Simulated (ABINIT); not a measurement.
The system is MnSe.

```
Se Mn
1.0
     0.00000    2.91000    2.91000
     2.91000    0.00000    2.91000
     2.91000    2.91000    0.00000
Se Mn
1 1
Direct
  0.75000 0.75000 0.75000
  0.00000 0.00000 0.00000
```

- Program: ABINIT 10.8.3 (patched build)
- Task: relaxation of cell and atoms
- Functional: LDA
- Potentials or basis: PseudoDojo NC SR LDA v0.4.1 standard
- Cutoff: 1306 eV
- k mesh: 6 × 6 × 6
- Occupations: fermi-dirac, width 0.05 eV
- Spin: collinear spin, ferromagnetic start
- Starting moments: [0.0, 4.0] μB

At the start: pressure -3.4 GPa; volume 24.64 Å³/atom.

Problem. Where does the relaxation end?

Solution. Over 4 steps the energy falls by 21.8 meV/atom and the volume is 22.55 Å³/atom (-8.5 %); space group F-43m (No. 216, to 0.05 Å); moment 4.49 μB per cell.

Step by step:
| step | energy change (eV) | largest force (eV/Å) | pressure (GPa) | volume (Å³) |
| --- | --- | --- | --- | --- |
| 1 | 0.0000 | 0.0000 | -3.42 | 49.28 |
| 2 | -0.0103 | 0.0000 | -3.03 | 48.77 |
| 3 | -0.0435 | 0.0000 | -0.08 | 45.18 |
| 4 | -0.0435 | 0.0000 | 0.01 | 45.10 |

Final structure:
```
CELL_PARAMETERS angstrom
0.00000 2.82510 2.82510
2.82510 0.00000 2.82510
2.82510 2.82510 0.00000
ATOMIC_POSITIONS crystal
Se 0.75000 0.75000 0.75000
Mn 0.00000 0.00000 0.00000
```

Caveat: a cell with one magnetic atom can't hold antiferromagnetic order, which such compounds often take.

Cost: a run of the LDA cell relaxation behind this (2 atoms in its input) took 7.5 min (wall time) on 4 MPI ranks of Intel Xeon Platinum 8259CL (Skylake/Cascade Lake). Launch command: `mpirun --bind-to none -np 4 abinit run.abi > log 2>&1`. The host was shared with other jobs, which can slow a run.
